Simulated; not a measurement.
# Will Sb and N mix in GaSb?

These are results of DFT PBE, scalar-relativistic, plane waves, PAW, not measurements. Settings: 420 eV cutoff, 8×8×6 k-mesh, Gaussian smearing of 0.10 eV, no spin polarisation.

Starting point, cell and atoms relaxed:

```
CELL_PARAMETERS angstrom
-3.10774 -6.21549 3.10774
-6.21549 -3.10774 -3.10774
3.10774 -6.21549 -3.10774
ATOMIC_POSITIONS crystal
Ga 0.16667 0.66667 0.50000
Ga 0.83333 0.33333 0.50000
Ga 0.50000 0.00000 0.50000
Ga 0.66667 0.66667 0.00000
Ga 0.33333 0.33333 0.00000
Ga 0.00000 0.00000 0.00000
Sb 0.29167 0.66667 0.12500
Sb 0.95833 0.33333 0.12500
Sb 0.62500 0.00000 0.12500
Sb 0.79167 0.66667 0.62500
Sb 0.45833 0.33333 0.62500
Sb 0.12500 0.00000 0.62500
```

N takes some of the 6 Sb sites (atoms counted from 1 above); cell and atoms relax within the symmetry of each ordered start. Mixing energies are taken at zero smearing, per mixed site, over the two end members in this structure (F-43m (216); 30.01 and 11.76 Å³/atom), which needn't be the usual structure of either.

Spin-orbit coupling is left out, which matters for the bands and energies of heavy elements.

The lowest cell of each fraction:

| x(N) | sites with N | ΔH (meV/site) |
| --- | --- | --- |
| 0.167 | 7 | 301.3 |
| 0.333 | 7 12 | 443.5 |

Problem. Read these as a regular solution, ΔH = Ω x(1 − x). What Ω does each fraction give, and does one Ω describe them?

Solution.
| x(N) | x(1 − x) | Ω (meV) | ideal entropy (k_B/site) |
| --- | --- | --- | --- |
| 0.167 | 0.1389 | 2169 | 0.451 |
| 0.333 | 0.2222 | 1996 | 0.637 |

A least-squares fit gives Ω = 2044 meV. The values lie close, so the parabola is a fair summary.

Problem. What does that say about mixing at finite temperature?

Solution. Ω > 0 means a miscibility gap at low temperature. With ideal entropy the free energy Ωx(1 − x) + k_BT[x ln x + (1 − x) ln(1 − x)] loses its double well at T_c = Ω/2k_B = 11860 K. At 1000 K the spinodal, x(1 − x) = k_BT/2Ω, lies at x = 0.02 and 0.98. The end members differ by 26.8 % in mean lattice spacing, so strain energy is a likely large part of Ω. A T_c this high lies beyond the melting point of nearly every solid, so on this estimate the solids dissolve only a limited amount of each other. The estimate takes small ordered cells for a random alloy and leaves out vibrations, short-range order, melting and other structures, so it gives a scale, not a phase diagram.

Cost: 4 runs of about 49 core-minutes in all, on AMD EPYC 9R45 (Zen 5) (shared hosts).